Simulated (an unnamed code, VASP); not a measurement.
# Two plane-wave programs on InAs

INCAR

```
SYSTEM = InAs
  ALGO = Normal
  EDIFF = 1E-7
  ENCUT = 520
  GGA = PS
  ISIF = 2
  ISMEAR = -1
  LASPH = .True.
  LCHARG = .False.
  LREAL = .False.
  LWAVE = .False.
  NBANDS = 26
  NELM = 100
  PREC = Accurate
  SIGMA = 0.05
```

File KPOINTS:

```
k-points
0
Gamma
  7 7 4
  0 0 0
```

POSCAR

```
InAs
1.0
    4.2824632602      0.0000000000      0.0000000000
   -2.1412316301      3.7087219741      0.0000000000
    0.0000000000      0.0000000000      7.0412084043
In As
2 2
Direct
    0.3333333333      0.6666666667      0.0005881400
    0.6666666667      0.3333333333      0.5005881400
    0.3333333333      0.6666666667      0.3749118600
    0.6666666667      0.3333333333      0.8749118600
```

The input input.yaml:

```yaml
crystal:
  lattice:
    - [4.2824632602, 0.0, 0.0]
    - [-2.1412316301, 3.7087219741, 0.0]
    - [0.0, 0.0, 7.0412084043]
  atoms:
    - { symbol: In, position: [0.3333333333, 0.6666666667, 0.00058814] }
    - { symbol: In, position: [0.6666666667, 0.3333333333, 0.50058814] }
    - { symbol: As, position: [0.3333333333, 0.6666666667, 0.37491186] }
    - { symbol: As, position: [0.6666666667, 0.3333333333, 0.87491186] }
hamiltonian:
  xc: pbesol
  pseudopotentials: { kind: paw }
kpoints:
  mp_grid: { grid: [7, 7, 4] }
scf:
  occupations: { method: fermi_dirac, width: 0.05 }
output:
  forces: true
  stress: true
  eigenvalues: true
```

Change from the starting cell: volume scaled by 0.98.

Alike in both runs: task single point; functional PBEsol; k mesh 7 × 7 × 4; occupations fermi-dirac, width 0.05 eV; no spin polarisation.

|  | VASP | unnamed code |
| --- | --- | --- |
| version | VASP 6.6.1 | unnamed code |
| potentials or method | VASP PAW PBE potentials, release 64 (In_d, As) | unnamed-code PAW |
| plane-wave cutoff (eV) | 520 | 420 |
| valence electrons in the cell | 36 | 56 |

The unnamed code gave:

- gap on the k mesh at the Fermi level (eV): none
- pressure (GPa): 0.5
- largest component of the traceless stress (GPa): 0.06
- rms of the force components (eV/Å): 0.005

**Question.** What did VASP give for the same quantities?

**Answer.** gap on the k mesh at the Fermi level (eV): none; pressure (GPa): 0.6; largest component of the traceless stress (GPa): 0.06; rms of the force components (eV/Å): 0.005.

Atom by atom the forces differ by 0.000 eV/Å (rms over components). A gap of «none» marks a metal or a gap that the smearing closes. The functional is the same, so the differences come from potentials, cutoffs and numerics. The two sets of potentials don't hold the same shells in valence.

Caveats: the PAW data sets were made with another functional, which shifts forces and pressure a little (VASP); the PAW data sets come from PBE, with cores solved anew for the run's functional, which leaves a small shift of forces and pressure (unnamed code).

Run times:

- unnamed code: 6.2 s of wall time on 1 thread of an Intel Xeon at 2.3 GHz, started by `dft run input.yaml --threads 1 --pin off --max-ram 3584MiB --backend cpu --events-out ev --progress --plain --runs-dir out`.

Each run was timed once on a host shared with other jobs, which can slow it. A time includes anything else that the run computed. The unnamed code was a development build. These times show the scale of the cost.
